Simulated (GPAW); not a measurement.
Runs of GPAW 26.7.0 on Fe. The structure is orthorhombic, space group Fmmm (No. 69). Conventional cell: a = 2.997 Å, b = 3.883 Å, c = 3.930 Å, α = 90.00°, β = 90.00°, γ = 90.00°. Fe (site symmetry mmm) is surrounded by 12 Fe at 2.45 to 2.76 Å. 

```csv
level,U,pressure (GPa),moment (μB)
PBEsol+U,Fe d U = 2 eV,7.0,2.65
PBEsol,-,-7.2,(a)
PBEsol+U,Fe d U = 8 eV,42.7,3.22
PBEsol+U,Fe d U = 6 eV,34.6,3.06
PBEsol+U,Fe d U = 1 eV,3.7,2.61
PBEsol+U,Fe d U = 4 eV,21.7,2.95
PBEsol+U,Fe d U = 3 eV,14.5,(b)
```

Alike in all rows: task band structure; potentials or basis PAW data sets generated in the run's folder for this functional, pw; spin collinear, ferromagnetic start; cell as given; k mesh 11 × 11 × 11; cutoff (eV) 600; smearing fermi-dirac 0.05 eV.

Fill in the values left out.

(a) 2.22; (b) 2.82.

Caveats: the U is typed as a test and isn't derived for this compound (some runs); the pressure on the cell as given is tens of GPa (some runs).

Wall times: PBEsol band structure, 45 s; PBEsol+U band structure (6 runs), 45 to 90 s each. They ran on one thread of Arm Neoverse V2. Each time covers all that its run computed. The hosts were shared with other jobs.
